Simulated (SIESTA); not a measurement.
## GdAlO3 under changes of volume

One of the cells (10.215 Å³/atom); the others are scaled copies at fixed shape and fractional positions:

```
Gd Al O
1.0
     3.71026    0.00000    0.00000
     0.00000    3.71026    0.00000
     0.00000    0.00000    3.71026
Gd Al O
1 1 3
Direct
  0.00000 0.00000 0.00000
  0.50000 0.50000 0.50000
  0.50000 0.50000 0.00000
  0.50000 0.00000 0.50000
  0.00000 0.50000 0.50000
```

The cell comes from a database or a generator and needn't be the stable form of this composition.

| Quantity | Value |
| --- | --- |
| Program | SIESTA 5.4.2 |
| Functional | PBEsol |
| Potentials or basis | PseudoDojo 0.4 standard with PseudoDojo 3+ lanthanides (4f in the core) (PBE and PBEsol files) |
| Basis | DZP (energy shift 0.003 Ry; two zetas on semicore shells) |
| Grid cutoff | 800 Ry |
| Energy shift | 0.003 Ry |
| k mesh | 7 × 7 × 7 |
| Occupations | fermi-dirac, width 0.05 eV |
| Spin | collinear spin, ferromagnetic start |
| Starting moments | [7.0, 0.0, 0.0, 0.0, 0.0] μB |

| volume (Å³/atom) | energy over the lowest point (meV/atom) | pressure (GPa) | gap on the mesh (eV) |
| --- | --- | --- | --- |
| 9.798 | ? | ? | ? |
| 10.007 | 0.99 | 3.0 | 2.88 |
| 10.215 | 0.00 | -1.4 | 2.86 |
| 10.632 | 14.12 | -9.2 | 2.82 |
| 10.841 | 28.21 | -12.4 | 2.80 |

What does the run at 9.798 Å³/atom give?

Energy over the lowest point 8.14 meV/atom; pressure 8.1 GPa; gap on the mesh 2.90 eV.

Worked out: A Birch-Murnaghan fit of order 2 (a polynomial in V^(-2/3)) to the other rows has its minimum at 10.15 Å³/atom with B0 = V·E''(V) = 214 GPa. It gives 8.12 meV/atom at 9.798 Å³/atom, against the run's 8.14, and -dE/dV = 8.0 GPa, against 8.1. A straight line through the other rows of the gap, of slope -0.999 eV per unit of ln V, extrapolates to 2.90 eV, against the run's 2.90.

Energies are extrapolated to zero smearing.

Caveats: the potentials were made for another functional, which shifts forces and pressure; spin-orbit coupling is left out, which moves the levels of the heavy elements; an odd mesh through Γ misses points on the zone boundary, where band edges often lie; the 4f electrons are frozen in the core as for a trivalent ion, so they carry no moment and show no levels; the basis of atomic orbitals isn't converged, which shifts pressures, moduli and gaps.

Run times: 5 timed runs behind this (PBEsol single point; inputs of 5 atoms) took 4.9 to 6.3 min of wall time each (median 5.6 min), on one thread of Arm Neoverse V2. Launch command of the longest: `siesta GdAlO3.fdf > GdAlO3.out 2>&1`. The hosts were shared, so the times are rough.
